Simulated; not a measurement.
## VCl3O: Cl-37 nuclear quadrupole resonance

Cell: a computed structure from the Materials Project (it need not be an observed phase), taken as it stands.

Space group Pnma (No. 62); a = 4.9640, b = 9.3769, c = 11.5330 Å.

| site | Wyckoff | site symmetry | x | y | z |
| --- | --- | --- | --- | --- | --- |
| V | 4c | .m. | 0.8576 | 0.7500 | 0.5459 |
| Cl5 | 4c | .m. | 0.7416 | 0.7500 | 0.3674 |
| Cl9 | 8d | 1 | 0.7769 | 0.0611 | 0.1315 |
| O | 4c | .m. | 0.1769 | 0.7500 | 0.5506 |

One atom of each set is listed.

Level of theory: DFT, r2SCAN, plane waves and PAW, scalar-relativistic, 500 eV cutoff, Γ-centred 5×3×2 k-points, Fermi–Dirac smearing 0.02 eV.

Cl-37: I = 3/2, Q = -63.93 mb (year-2017 value). Static lattice, zero field.

Q: At which frequencies do the Cl-37 NQR lines lie?

A: For I = 3/2 there is one line, ν = (|C_Q|/2)(1 + η²/3)^½.

```json
{"site": "Cl5", "atoms": "4", "V_zz (10²¹ V/m²)": "10.09", "C_Q (MHz)": "-15.6", "η": "0.87", "line frequencies (MHz)": "8.73"}
{"site": "Cl9", "atoms": "8", "V_zz (10²¹ V/m²)": "9.96", "C_Q (MHz)": "-15.4", "η": "0.95", "line frequencies (MHz)": "8.79"}
```

Q: And for ³⁵Cl (I = 3/2, Q = -81.12 mb) on Cl5?

A: C_Q scales with Q to -19.8 MHz, with lines at 11.1 MHz.

The largest force is 1.2 eV/Å, so the atoms aren't at the calculated equilibrium and relaxing them would move these values.

The run took 84 s of wall time (84 s of CPU time) and 2.1 GiB at its peak, on 1 thread of Intel Xeon Platinum 8375C CPU @ 2.90GHz (Ice Lake) (x86_64; 2 cores open to the job, memory cap 2.5 GiB, no GPU), a shared host with a load of 0.7 a core.
